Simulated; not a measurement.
# PdF2: do energies and stresses tell the same story?

The calculation used DFT PBE, scalar-relativistic, plane waves, PAW.

Plane waves to 420 eV, a k mesh through Γ of 8×8×10 on the computed 6-atom cell and Gaussian smearing (0.10 eV); no spin polarisation.

Relaxed cell: P4_2/mnm, a = 4.914 Å, b = 4.914 Å, c = 3.516 Å, α = 90.00°, β = 90.00°, γ = 90.00°, 6 atoms in the primitive cell.

Energies at zero smearing and pressures from the stress tensor, at volumes with shape and atoms relaxed:
```tsv
V (Å³/atom)	E − E(first) (meV/atom)	P (GPa)
12.454	0.00	14.35
12.878	-31.85	9.90
13.303	-52.85	6.13
13.727	-64.52	2.86
14.152	-68.14	0.00
14.577	-64.74	-2.49
```

Check P = −dE/dV between neighbouring volumes, and get the bulk modulus from the pressures alone.

With 1 eV/Å³ = 160.2 GPa:
| middle V (Å³/atom) | −ΔE/ΔV (GPa) | mean P (GPa) |
| --- | --- | --- |
| 12.666 | 12.021 | 12.126 |
| 13.091 | 7.921 | 8.015 |
| 13.515 | 4.405 | 4.494 |
| 13.940 | 1.368 | 1.427 |
| 14.364 | -1.286 | -1.248 |

The two differ by 0.10 GPa at most. The mean of two end pressures misses the average over a step by about ΔV² P″/12, up to 0.06 GPa here; with that taken off 0.05 GPa remains, from the smearing term (the stress is the derivative of the free energy), the finite cutoff, the mesh or the relaxation's tolerance. Around V = 14.152 Å³/atom, the two neighbours give B = −V ΔP/ΔV = 14.152 × 5.35 / 0.849 = 89.2 GPa, against B0 = 87.8 GPa from the Birch–Murnaghan fit of the energies.

Spin polarisation was left out, and a magnetic state may lie lower.

Wall times with 6 atoms in the input, where recorded: PBE cell relaxation, 50 s on 4 threads of Arm Neoverse V1; PBE single point, 97 s on one thread of Arm Neoverse V2; PBE fixed-volume relaxation (5 runs), 84 s to 2 min each on one thread of Arm Neoverse V2. This isn't a like-for-like benchmark. The hosts were shared, so the times are rough. The program was a development build.
